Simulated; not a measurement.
# In2Au under changes of volume

One of the cells (22.907 Å³/atom); the others are scaled copies at fixed shape and fractional positions:

```xyz
3
Lattice="0.0000 3.2510 3.2510 3.2510 0.0000 3.2510 3.2510 3.2510 0.0000" Properties=species:S:1:pos:R:3 pbc="T T T"
Au    0.0000    0.0000    0.0000
In    4.8765    4.8765    4.8765
In    1.6255    1.6255    1.6255
```

- Program: an electronic-structure code
- Functional: r2SCAN
- Potentials or basis: built-in PAW
- Cutoff: 500 eV (not typed: the program's choice for these potentials)
- k mesh: 7 × 7 × 7
- Occupations: fermi-dirac, width 0.05 eV
- Spin: no spin polarisation

```csv
volume (Å³/atom),energy over the lowest point (meV/atom),pressure (GPa)
21.532,50.30,8.5
21.990,29.49,6.2
22.448,?,?
22.907,5.70,2.5
23.365,0.90,1.0
23.823,0.00,-0.2
24.281,2.11,-1.2
```

Q: What does the run at 22.448 Å³/atom give?

A: Energy over the lowest point 14.98 meV/atom; pressure 4.2 GPa.

Worked out: A Birch-Murnaghan fit of order 3 (a polynomial in V^(-2/3)) to the other rows has its minimum at 23.72 Å³/atom with B0 = V·E''(V) = 59 GPa (rough, since the energies scatter). It gives 14.94 meV/atom at 22.448 Å³/atom, against the run's 14.98, and -dE/dV = 4.1 GPa, against 4.2.

Energies are extrapolated to zero smearing.

Caveats: the PAW data sets come from PBE, with cores solved anew for the run's functional, which leaves a small shift of forces and pressure.

Cost: 7 timed runs behind this (r2SCAN single point; inputs of 3 atoms) took 2 to 2.5 s of wall time each (median 2.1 s), on 2 threads of Intel Xeon Platinum 8488C (Sapphire Rapids). Launch command: `dft run input.yaml --threads 2 --pin off --max-ram 5632MiB --backend cpu --events-out ev --progress --plain --runs-dir out`. The hosts were shared, and the program was a development build.
